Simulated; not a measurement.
Space group C2/m (No. 12). a = 10.227 Å, b = 3.633 Å, c = 8.282 Å, α = 90.00°, β = 120.42°, γ = 90.00°
```tsv
atom	site	symmetry	x	y	z
Ta	4i	m	0.3494	0.5000	0.8117
Sb	4i	m	0.1480	0.0000	0.5345
Sb	4i	m	0.9052	0.5000	0.1136
```

Equation of state of this TaSb2 structure (not necessarily the ground state), with shape and atoms relaxed at each volume where symmetry leaves them free. It has no gap at any of these volumes. The calculation used an electronic-structure code, DFT PBEsol, scalar-relativistic, plane waves, PAW.

Settings: cutoff 420 eV, Γ-centred mesh 10×10×6 on the computed 6-atom cell, Gaussian smearing of 0.10 eV; no spin polarisation.

```csv
V (Å³/atom),E − E(largest V) (meV/atom),P (GPa)
19.459,75.88,19.01
20.122,9.90,13.02
20.786,-33.22,7.95
21.449,-56.99,3.64
22.112,-64.35,0.01
22.776,-57.82,-3.08
23.439,-39.53,-5.69
24.324,0.00,-8.53
```

Problem. Fit a third-order Birch–Murnaghan equation to E(V).

Solution. V0 = 22.11 Å³/atom, B0 = 111 GPa, B0' = 4.5.

Spin-orbit coupling is left out, which matters for the bands of heavy elements.

Cost: 8 runs of about 10 core-minutes in all, on AMD EPYC 9R45 (Zen 5) (shared hosts).